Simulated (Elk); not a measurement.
BeSe in Elk: the effect of functional

BeSe:

```
Se Be
1.0
     0.00000    2.53500    2.53500
     2.53500    0.00000    2.53500
     2.53500    2.53500    0.00000
Se Be
1 1
Direct
  0.75000 0.75000 0.75000
  0.00000 0.00000 0.00000
```

Alike in all runs:

```yaml
Program: Elk 11.2.3 (patched build)
Task: band structure
Potentials_or_basis: APW+lo
rgkmax: 8
k_mesh: 9 × 9 × 9
Occupations: fermi-dirac, width 0.05 eV
Spin: no spin polarisation
```

```csv
functional,gap on the mesh (eV)
LDA,2.47
PBEsol,2.48
TB-mBJ,?
```

**Question.** What does the run with functional TB-mBJ give?

**Answer.** gap on the mesh 3.52 eV.

Caveats: some core charge leaks from the spheres; the mesh misses the band edges, which the band path finds closer together (some runs); this is a model potential without an energy functional, so only levels have meaning (some runs).

Runs at the PBE level aren't shown here.

Wall times with 2 atoms in the input: LDA band structure, 31 s; PBEsol band structure, 31 s; TB-mBJ band structure, 1.7 min. They ran on 2 threads of Arm Neoverse V1. Launch command: `OMP_NUM_THREADS=2 elk`. Each time covers all that its run computed. The hosts were shared, so the times are rough.
